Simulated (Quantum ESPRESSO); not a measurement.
The system is Ge2Mo.

```
CELL_PARAMETERS angstrom
-1.66010 1.66010 4.09319
1.66010 -1.66010 4.09319
1.66010 1.66010 -4.09319
ATOMIC_POSITIONS crystal
Mo 0.00000 0.00000 0.00000
Ge 0.33833 0.33833 0.00000
Ge 0.66167 0.66167 0.00000
```

The cell comes from a database or a generator and needn't be the stable form of this composition.

| Quantity | Value |
| --- | --- |
| Program | Quantum ESPRESSO 7.5 |
| Task | relaxation of cell and atoms |
| Functional | PBEsol |
| Dispersion | D4 |
| Potentials or basis | GBRV 1.5 PBEsol |
| Cutoff | 612 eV |
| Density cutoff | 4898 eV |
| k mesh | 6 × 6 × 6 |
| Occupations | fermi-dirac, width 0.05 eV |
| Spin | no spin polarisation |

At the start: pressure -5.7 GPa; volume 15.04 Å³/atom.

Question: Where does the relaxation end?

Answer: Over 6 steps the energy falls by 8.6 meV/atom and the volume is 14.56 Å³/atom (-3.2 %); space group I4/mmm (No. 139, to 0.05 Å).

The path:
```csv
step,energy change (eV),largest force (eV/Å),pressure (GPa),volume (Å³)
1,0.0000,0.0743,-5.67,45.12
2,-0.0106,0.0730,-4.42,44.78
3,-0.0254,0.0440,0.34,43.60
4,-0.0256,0.0298,0.10,43.65
5,-0.0258,0.0024,-0.06,43.68
6,-0.0258,0.0103,-0.04,43.67
```

Final structure:
```
Mo Ge
1.0
     4.68013    0.01294    0.00000
     2.37422    4.03322    0.00000
    -3.52718   -2.02308    2.31732
Mo Ge
1 2
Direct
  0.00000 0.00000 0.00000
  0.33737 0.33737 0.00000
  0.66263 0.66263 0.00000
```

Caveat: the k mesh is coarse (spacing up to 0.45 Å⁻¹), so the values aren't converged; pairwise dispersion overbinds metals, which lowers pressure and volume.

The PBEsol+D4 cell relaxation behind this (3 atoms in its input) took 4.1 min (wall time) on 2 MPI ranks of Arm Neoverse V2. The host was shared with other jobs.
